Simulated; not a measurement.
# Li₆MgBr₈ — electric field gradients

The cell is a computed structure from the Materials Project (it need not be an observed phase), atoms as given.

```xyz
15
Lattice="0.0000 5.4592 5.4592 5.4592 0.0000 5.4592 5.4592 5.4592 0.0000" Properties=species:S:1:pos:R:3 pbc="T T T"
Li    2.7296    0.0000    2.7296
Li    0.0000    2.7296    2.7296
Li    5.4592    2.7296    2.7296
Li    2.7296    5.4592    2.7296
Li    2.7296    2.7296    0.0000
Li    2.7296    2.7296    5.4592
Mg    0.0000    0.0000    0.0000
Br    2.7296    2.7296    2.7296
Br    8.1888    8.1888    8.1888
Br    5.4592    2.6693    5.4592
Br    8.2492    5.4592    5.4592
Br    2.6693    5.4592    5.4592
Br    5.4592    5.4592    8.2492
Br    5.4592    5.4592    2.6693
Br    5.4592    8.2492    5.4592
```

Atoms are numbered from 1 in the order listed; like atoms form one site, named after its first atom.

Level of theory: DFT, LDA, plane waves and PAW, scalar-relativistic, 420 eV cutoff, Γ-centred 5×5×5 k-points, Fermi–Dirac smearing 0.02 eV.

C_Q = eQV_zz/h, which is 24.18 MHz for Q = 1 b and V_zz = 10²¹ V/m²; η = (V_xx − V_yy)/V_zz. Directions are in the Cartesian axes of the cell vectors above, for the atom listed; none is given where the gradient is under 0.02 or η is above 0.95.

Problem. Give the quadrupolar parameters of the distinct sites.

Solution. 

```tsv
site	first atom	first shell	V_zz (10²¹ V/m²)	η	direction of V_zz (x, y, z)
Li	1	6 Br at 2.73 Å	<0.005	–	–
Mg	7	6 Br at 2.67 Å	0.00	–	–
Br8	8	6 Li at 2.73 Å	0.00	–	–
Br10	10	1 Mg at 2.67 Å, 4 Li at 2.73 Å	1.33	0.00	0.00 1.00 0.00
```

An axis of threefold or higher order runs through Br10, so V_zz lies along it and η is zero. Mg and Br8 sit on a cubic site, where every gradient vanishes.

Run time: the run behind this (15 atoms in its input) took 12 s of wall time on one thread of Intel Xeon Platinum 8488C (Sapphire Rapids). The command was `dft run input.yaml --threads 1 --pin off --max-ram 2560MiB --backend cpu --events-out ev --progress --plain --runs-dir out`. The host was shared with other jobs. The program was a development build.
